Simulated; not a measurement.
Computed properties of Tl2O

```
Tl O
1.0
     1.75800    1.01498   12.61333
    -1.75800    1.01498   12.61333
     0.00000   -2.02996   12.61333
Tl O
4 2
Direct
  0.29000 0.29000 0.29000
  0.71000 0.71000 0.71000
  0.12300 0.12300 0.12300
  0.87700 0.87700 0.87700
  0.41700 0.41700 0.41700
  0.58300 0.58300 0.58300
```

Atom numbers follow the list: Tl1, Tl2, Tl3, Tl4, O5, O6.

The cell is COD entry 1528007, as deposited and not checked against the literature; nothing was relaxed.

No spin–orbit coupling, which matters for the heavy atoms here.

All numbers are computed: DFT, PBE, all-electron LAPW, scalar-relativistic; DFT, PBE, PAW with the program's default frozen-core files, scalar-relativistic.

For LAPW: a Γ-centred 7×7×7 k mesh, Fermi–Dirac smearing of 0.01 eV, basis error target 1 meV/atom, no spin polarisation. PAW takes a cutoff of 420 eV at this cell. The runs share mesh, smearing and spin set-up. Values come from LAPW unless marked.

| Property | Result |
| --- | --- |
| Pressure at this cell | 3.39 GPa |
| Band gap | 0.45 eV, indirect from Γ to L (0.5, 0, 0) |
| Smallest direct gap on the path | 0.54 eV |
| Stress xx, yy, zz (compression positive) | 3.49, 3.49, 3.19 GPa |
| Volume per atom | 22.51 Å³ |

Task: Predict this quantity. Largest force.

Result: 0.257 eV/Å on Tl3.

Task: Predict this quantity. Löwdin charges (with 0.09 e of the cell spilling out of the atomic basis, so their sizes and signs hang on that basis).

Result: Tl1 0.34, Tl3 0.35, O5 -0.64 e.

Task: Predict this quantity. Bader charges (from the PAW run).

Result: Tl1 +0.56, Tl3 +0.56, O5 -1.12 e.

Cost: of two timed runs behind this (inputs of 6 atoms), the shorter took 30 s of wall time and the longer 1.9 min, on 2 threads (processor not recorded). The program was a development build.
